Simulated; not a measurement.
Layered crystal of TaS₂, relaxed:

Space group R-3m:H (No. 166). a = 3.329 Å, b = 3.329 Å, c = 35.226 Å, α = 90.00°, β = 90.00°, γ = 120.00°
```
atom site symmetry x y z
  Ta    6c        3m  0.3333  0.6667  0.7488
   S    6c        3m  0.3333  0.6667  0.8740
   S    6c        3m  0.6667  0.3333  0.7050
```

Method: DFT PBE+D3(BJ), scalar-relativistic, plane waves, PAW. Cutoff 420 eV; k points 12×12×12 on the computed 6-atom cell (Γ-centred); Gaussian smearing, width 0.10 eV; no spin polarisation.

(1) What does it cost to take out one layer and relax it free-standing?

Gaps are read on the k meshes alone.

Spin-orbit coupling is left out, which matters for the bands of heavy elements. Spin polarisation was left out, and a magnetic state may lie lower.

## Answers

(1) 35.4 meV/Å² (113 meV/atom). The layer's area changes by +0.9 %. The layer is isolated along c and computed on a 15×15×1 mesh.

The reference crystal is a form of TaS2, which isn't its usual structure.

Timing: of two of the runs behind this (PBE+D3(BJ) cell relaxation; inputs of 3 to 6 atoms), the shorter needed 60 s of wall time and the longer 82 s, on one thread of AMD EPYC 7R43 (Zen 3), where recorded. Some hosts were shared, and the program was a development build.
